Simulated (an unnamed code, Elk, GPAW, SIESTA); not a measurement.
Pb: programs and potentials compared

```
Pb
1.0
     0.00000    3.43900    3.43900
     3.43900    0.00000    3.43900
     3.43900    3.43900    0.00000
Pb
2
Cartesian
  1.7195 1.7195 1.7195
  0.0000 0.0000 0.0000
```

This isn't the form of Pb at room conditions, which is fcc.

Alike in all runs: task equation of state; functional LDA; k mesh 7 × 7 × 7; occupations fermi-dirac, width 0.05 eV; no spin polarisation; no spin-orbit coupling. LDA stands for any of its common fits.

```
                                                                                   program and potentials  plane-wave cutoff (eV)         notes  equilibrium volume (Å³/atom)  bulk modulus (GPa)
SIESTA, files PseudoDojo sr-lda-0.4.1-standard, DZP (energy shift 0.003 Ry; two zetas on semicore shells)                       -  atomic basis                         40.19                34.3
                                                          unnamed, all-electron LAPW, scalar-relativistic                       -             -                         39.80                33.8
                                                                    Elk, all-electron APW+lo, large basis                       -             -                         39.87                34.0
                               GPAW, the program's PAW data sets (release 1.2.1) made for this functional                     600             -                         39.39                34.4
```

The equilibrium volume spans 39.39 (GPAW, the program's PAW data sets (release 1.2.1) made for this functional) to 40.19 Å³/atom (SIESTA, files PseudoDojo sr-lda-0.4.1-standard, DZP (energy shift 0.003 Ry; two zetas on semicore shells)), with all-electron results at 39.80 to 39.87. The bulk modulus spans 33.8 (unnamed code, all-electron LAPW, scalar-relativistic) to 34.4 GPa (GPAW, the program's PAW data sets (release 1.2.1) made for this functional), with all-electron results at 33.8 to 34.0. Rows in atomic bases carry the error of their basis and grid, which can be large. For a metal such a mesh isn't converged, which the comparison doesn't need.

The functional is the same throughout but for its coding, so the spread measures potentials, basis and numerics; runs on potential files found faulty are left out.

Wall time of the runs with 2 atoms in the input: LDA equation of state in the unnamed code, 4.3 min on one thread. They ran on various Arm Neoverse and Intel Xeon processors. The times give a sense of scale. The hosts were shared, so the times are rough. The unnamed code was a development build.
